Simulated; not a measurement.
## Strain response of TaRe

All numbers below come from an electronic-structure code, DFT PBE, scalar-relativistic, plane waves, PAW. Run with 420 eV cutoff, 14×10×10 k-mesh, Gaussian smearing of 0.10 eV, no spin polarisation.

Starting point, cell and atoms relaxed:

```
CELL_PARAMETERS angstrom
3.19628 0.00000 0.00000
0.00000 4.59321 0.00000
0.00000 0.00000 4.46569
ATOMIC_POSITIONS crystal
Ta 0.50000 0.00000 0.50000
Ta 0.00000 0.50000 0.50000
Re 0.00000 0.00000 0.00000
Re 0.50000 0.50000 0.00000
```

Deformation: uniaxial strain along c, with the lengths of a and b and the atoms relaxed and the angles held, all within the symmetry that the strain leaves. Energies are extrapolated to zero smearing. On this cell's mesh the reference holds a stress of up to 0.30 GPa.

Spin–orbit coupling is left out, which can shift energies with elements as heavy as these.

Give the structure at -1.0 %.

```
CELL_PARAMETERS angstrom
3.20858 0.00000 0.00000
0.00000 4.60661 0.00000
0.00000 0.00000 4.42104
ATOMIC_POSITIONS crystal
Ta 0.50000 0.00000 0.50000
Ta 0.00000 0.50000 0.50000
Re 0.00000 0.00000 0.00000
Re 0.50000 0.50000 0.00000
```
Space group Cmmm (65), 2.0 meV/atom over the relaxed crystal.

Wall-clock times with 4 atoms in the input, where recorded: PBE single point, 30 s; PBE cell relaxation (3 runs), 2.5 to 3.7 min each. They ran on one thread (processor not recorded). The times give a sense of scale, and aren't a controlled comparison. The program was a development build.
